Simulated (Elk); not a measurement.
Write an ASE script for Elk 11.2.3 (patched build) that does the following.

| Property | Result |
| --- | --- |
| Task | equation of state |
| Functional | PBEsol |
| Dispersion | D4 |
| Potentials or basis | APW+lo converged |
| rgkmax | 10 |
| k mesh | 9 × 9 × 9 |
| Occupations | fermi-dirac, width 0.05 eV |
| Spin | no spin polarisation |
| Local orbitals added to the species files | ["Ac f"] |
| Muffin-tin radii | Ac 3.0 bohr |
| gmaxvr | 20 |
| lmaxapw | 10 |
| lmaxo | 8 |
| nrmtscf | 1.5 |
| nxlo | 2 |
| lorbcnd | yes |
| nempty | 8 |
| epspot | 1e-06 |
| epsengy | 1e-05 |
| maxscl | 120 |
| tforce | yes |

The system is Ac.

```xyz
1
Lattice="0.0000 2.6555 2.6555 2.6555 0.0000 2.6555 2.6555 2.6555 0.0000" Properties=species:S:1:pos:R:3 pbc="T T T"
Ac    0.0000    0.0000    0.0000
```

The input as run:

run.py

```python
from ase.io import read
from dftd3.ase import DFTD3
from dftd4.ase import DFTD4
from ase.calculators.elk import ELK, ElkProfile

atoms = read("POSCAR", format="vasp")
params = {
    'tasks': [[0]],
    'xctype': 22,
    'ngridk': [9, 9, 9],
    'rgkmax': 10.0,
    'gmaxvr': 20.0,
    'lmaxapw': 10,
    'lmaxo': 8,
    'nrmtscf': 1.5,
    'nxlo': 2,
    'lorbcnd': True,
    'nempty': 8,
    'epspot': 1e-06,
    'epsengy': 1e-05,
    'maxscl': 120,
    'stype': 3,
    'swidth': 0.001837466,
    'tforce': True,
}
atoms.calc = ELK(profile=ElkProfile(command="elk", sppath="./"), directory=".", **params)
print("forces (eV/A)")
print(atoms.get_forces().round(5))
print("energy (eV)", atoms.get_potential_energy())
for name, calc in [('D3', DFTD3(method='pbesol', damping='d3zero')), ('D3(BJ)', DFTD3(method='pbesol', damping='d3bj')), ('D4', DFTD4(method='pbesol'))]:
    copy = atoms.copy()
    copy.calc = calc
    print("dispersion", name, "energy (eV)", copy.get_potential_energy())
print("Fermi level (eV)", atoms.calc.get_fermi_level())
```

Potentials or basis: APW+lo converged.

Run with:

```console
$ OMP_NUM_THREADS=2 python run.py
```

It gave:

The equilibrium volume is 36.62 Å³/atom (rough: see the caveat) and the bulk modulus is 29 GPa (rough).

Caveat: the fit is doubtful: noisy points or a state that changes with volume.

Run time: 110 s on 2 threads of Arm Neoverse V2, with other jobs on the host.
